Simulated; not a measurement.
The system is CuO (Tenorite).

```xyz
4
Lattice="2.3418 -1.7113 0.0000 2.3418 1.7113 0.0000 -0.8500 0.0000 5.0579" Properties=species:S:1:pos:R:3 pbc="T T T"
Cu    0.7459   -0.8557    2.5289
Cu    1.1709    0.8557    0.0000
O     1.7043    0.2793    3.7934
O     2.1293   -0.2793    1.2645
```

Base run:

| Item | Value |
| --- | --- |
| Program | unnamed code |
| Functional | PBEsol |
| Potentials or basis | all-electron LAPW, scalar-relativistic |
| Cutoff | 406 eV (chosen from the basis error) |
| Basis error allowed | 0.002 eV/atom |
| k mesh | 10 × 10 × 5 |
| Occupations | fermi-dirac, width 0.05 eV |
| Spin | no spin polarisation |

Its results: band gap on the k mesh none (metal or under the smearing width); pressure -2.7 GPa; largest force 0.358 eV/Å.

**Question.** After a change of settings the same cell gave: band gap on the k mesh none (metal or under the smearing width); pressure -0.9 GPa; largest force 0.258 eV/Å. Which change was it?
A. hubbard terms from none to Cu d U = 4 eV
B. functional from PBEsol to PBE; occupations from fermi-dirac, width 0.05 eV to gaussian, width 0.02 eV
C. hubbard terms from none to Cu d U = 2 eV

**Answer.** A.

Caveats: the run has no spin polarisation; the density of states is complete only up to the lowest level of the last band computed; semilocal functionals often make such compounds metallic where correlation or magnetic order opens a gap, which also shifts bond lengths (some runs); U is the effective U less J, on atomic orbitals that reach past the spheres (some runs); U without spin polarisation on a metal has little footing (some runs).

Time and hardware: 8 timed runs behind this (inputs of 4 atoms) needed 24 to 43 s of wall time each (median 29 s), on 2 threads of Intel Xeon 6975P-C (Granite Rapids) or Intel Xeon at 2.7 GHz. Launch command of the longest: `dft run input.yaml --threads 2 --pin off --max-ram 6144MiB --backend cpu --events-out ev --progress --plain --runs-dir out`. The hosts were shared, and the program was a development build.
